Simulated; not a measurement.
# Infrared modes and screening in SrCd2P2 (P-3m1)

Perturbation theory with PBEsol in a plane-wave code on the PBEsol cell, ground state and force constants on a 6×6×4 mesh. The values are computed, spin-unpolarised, and not measurements.

The symmetry is P-3m1 (No. 164, trigonal); a = 4.309 Å, c = 7.183 Å in the conventional setting, 23.11 Å³ an atom. Sr has 6 P at 3.08 Å; Cd has 4 P at 2.62–2.75 Å; P has 4 Cd at 2.62–2.75 Å and 3 Sr at 3.08 Å.

```cif
data_structure
_symmetry_space_group_name_H-M 'P-3m1'
_symmetry_Int_Tables_number 164
_cell_length_a 4.3095
_cell_length_b 4.3095
_cell_length_c 7.1831
_cell_angle_alpha 90.000
_cell_angle_beta 90.000
_cell_angle_gamma 120.000
_cell_volume 115.53
loop_
_atom_site_label
_atom_site_type_symbol
_atom_site_symmetry_multiplicity
_atom_site_Wyckoff_symbol
_atom_site_fract_x
_atom_site_fract_y
_atom_site_fract_z
_atom_site_occupancy
Sr1 Sr 1 a 0.00000 0.00000 0.00000 1
Cd1 Cd 2 d 0.33333 0.66667 0.63508 1
P1 P 2 d 0.66667 0.33333 0.74755 1
```

Optical modes without the longitudinal term:
```csv
ω (cm⁻¹),degeneracy,"IR intensity, summed over the level ((D/Å)²/amu)"
73,2,0.00
103,2,0.38
103,1,0.00
148,1,2.72
179,1,17.87
233,2,37.36
246,2,0.00
256,1,0.00
```

The zone-centre optical frequencies run from 73 to 256 cm⁻¹, none imaginary (the rest of the zone wasn't tested). With the long-range field the highest mode reaches 288 cm⁻¹. The program warns that the force constants, and all that is formed from them, aren't settled on this k mesh. Of the real levels 4 are infrared active, the strongest at 233 cm⁻¹.

The clamped-ion dielectric constant comes out as 12.07 along x and y, 10.95 along z. With the ions relaxed, ε⁰ is 18.7 along x and y, 23.6 along z. Born charges, averaged over directions: Sr +2.69, Cd +1.92, P -3.27 e.

For comparison, on the r2SCAN cell the mean ε∞ is 11.36 with PBE (ground state on 6×6×4; least gap 0.76 eV in its run on 12×12×4 and the special points).

The runs are scalar-relativistic, without spin-orbit coupling.

Time and hardware: 6 timed runs behind this needed 8.2 s to 3.6 min of wall time each (median 15 s), on 4 threads of Arm Neoverse V2. For example: PBE band structure (5 atoms), 8.2 s; PBE relaxation (5 atoms), 8.2 s; PBEsol relaxation (5 atoms), 9.6 s; r2SCAN relaxation (5 atoms), 21 s; PBEsol phonon run, 3.6 min. Launch command: `dft run input.yaml --threads 4 --pin off --max-ram 5529MiB --backend cpu --events-out ev --progress --plain --runs-dir out`. Each time covers all that its run computed. The hosts were shared with other jobs. The program was a development build.
